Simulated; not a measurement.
# TaRu under changes of volume

One of the cells (15.794 Å³/atom); the others are scaled copies at fixed shape and fractional positions:

```
CELL_PARAMETERS angstrom
3.05300 0.00000 0.00000
0.00000 3.05300 0.00000
0.00000 0.00000 3.38900
ATOMIC_POSITIONS crystal
Ta 0.50000 0.50000 0.50000
Ru 0.00000 0.00000 0.00000
```

```yaml
Program: an electronic-structure code
Functional: PBE0
Potentials_or_basis: built-in PAW
Cutoff: "420 eV (not typed: the program's choice for these potentials)"
k_mesh: 6 × 6 × 6
Occupations: fermi-dirac, width 0.05 eV
Spin: no spin polarisation
```

```tsv
volume (Å³/atom)	energy over the lowest point (meV/atom)	pressure (GPa)
14.846	28.84	15.1
15.162	6.25	8.0
15.478	0.00	2.1
15.794	0.31	-3.4
16.110	10.37	-7.9
16.426	?	?
16.742	59.71	-16.8
```

What does the run at 16.426 Å³/atom give?

Energy over the lowest point 30.67 meV/atom; pressure -12.6 GPa.

Worked out: A Birch-Murnaghan fit of order 3 (a polynomial in V^(-2/3)) to the other rows has its minimum at 15.59 Å³/atom with B0 = V·E''(V) = 256 GPa and B' = 2.9 at fixed shape and positions, which overstates the stiffness. It gives 31.19 meV/atom at 16.426 Å³/atom, against the run's 30.67, and -dE/dV = -12.3 GPa, against -12.6.

Energies are extrapolated to zero smearing.

Caveats: the PAW data sets come from PBE, with cores solved anew for the run's functional, which leaves a small shift of forces and pressure; the thresholds are loose for stress.

Run times: 7 timed runs behind this (PBE0 single point; inputs of 2 atoms) needed 14 to 29 s of wall time each (median 19 s), on one NVIDIA H100 GPU, with 2 threads of AMD EPYC 7R13 (Zen 3). The hosts were shared, and the program was a development build.
